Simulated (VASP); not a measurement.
Si7Ge: relaxation of cell and atoms with PBE

The system is Si7Ge.

```xyz
8
Lattice="5.4654 0.0000 0.0000 0.0000 5.4654 0.0000 0.0000 0.0000 5.4654" Properties=species:S:1:pos:R:3 pbc="T T T"
Si    1.3806    1.3806    1.3806
Si    0.0000    2.7327    2.7327
Si    2.7327    2.7327    0.0000
Si    2.7327    0.0000    2.7327
Si    4.0848    1.3806    4.0848
Si    4.0848    4.0848    1.3806
Si    1.3806    4.0848    4.0848
Ge    0.0000    0.0000    0.0000
```

The cell comes from a database or a generator and needn't be the stable form of this composition.

```json
{
  "Program": "VASP 6.6.1",
  "Task": "relaxation of cell and atoms",
  "Functional": "PBE",
  "Potentials or basis": "VASP PAW PBE potentials, release 64 (Si, Ge_d)",
  "Cutoff": "600 eV",
  "k mesh": "8 × 8 × 8",
  "Occupations": "gaussian, width 0.02 eV",
  "Spin": "no spin polarisation",
  "Dipole correction": "no",
  "Further INCAR settings": "ALGO = Fast; EDIFF = 1e-06; IBRION = 2; EDIFFG = -0.01; NSW = 100; ISIF = 3"
}
```

- Relaxed volume: 20.78 Å³/atom
- Relaxed cell: a = 5.498 Å, b = 5.498 Å, c = 5.498 Å, α = 90.00°, β = 90.00°, γ = 90.00°
- Space group after relaxing (to 0.05 Å): P-43m (No. 215)
- Energy gained by relaxing: 2.0 meV/atom
- Ionic steps: 5
- Pressure after relaxing: 0.1 GPa
- Largest force after relaxing: 0.007 eV/Å
- Band gap on the k mesh: 0.42 eV, direct

Forces in eV/Å, atoms in the order of the input:
```
Si   0.004  0.004  0.004
Si   0.000  0.000  0.000
Si   0.000  0.000  0.000
Si   0.000  0.000  0.000
Si  -0.004  0.004 -0.004
Si  -0.004 -0.004  0.004
Si   0.004 -0.004 -0.004
Ge   0.000  0.000  0.000
```

The path:
```tsv
step	energy change (eV)	largest force (eV/Å)	pressure (GPa)	volume (Å³)
1	0.0000	0.0469	1.65	163.25
2	-0.0097	0.0125	-0.98	168.26
3	-0.0156	0.0255	0.00	166.33
4	-0.0156	0.0248	-0.05	166.39
5	-0.0157	0.0067	0.05	166.24
```

Final structure:
```
CELL_PARAMETERS angstrom
5.49850 0.00000 0.00000
0.00000 5.49850 0.00000
0.00000 0.00000 5.49850
ATOMIC_POSITIONS crystal
Si 0.25288 0.25288 0.25288
Si 0.00000 0.50000 0.50000
Si 0.50000 0.50000 0.00000
Si 0.50000 0.00000 0.50000
Si 0.74712 0.25288 0.74712
Si 0.74712 0.74712 0.25288
Si 0.25288 0.74712 0.74712
Ge 0.00000 0.00000 0.00000
```

Levels at points of the mesh, in eV from the valence-band top:
```csv
k point,band 18,band 19,band 20,band 21,band 22,band 23,band 24,band 25
"(0.00, 0.00, 0.00)",-2.79,0.00,0.00,0.00,0.42,0.81,0.81,0.82
"(0.50, 0.00, 0.00)",-1.93,-1.93,-1.79,-1.79,1.05,1.22,3.10,3.11
"(0.50, 0.50, 0.00)",-1.46,-1.33,-1.24,-1.24,2.30,2.30,2.38,2.58
"(0.50, 0.50, 0.50)",-1.26,-1.06,-1.06,-1.06,0.97,1.41,1.41,1.41
```

It took 5.5 min on 1 thread of Intel(R) Xeon(R) 6975P-C (Granite Rapids), on a shared host, peak memory 0.44 GiB.

A k mesh can miss the band edges. As with any semilocal functional, this PBE gap is likely too small.
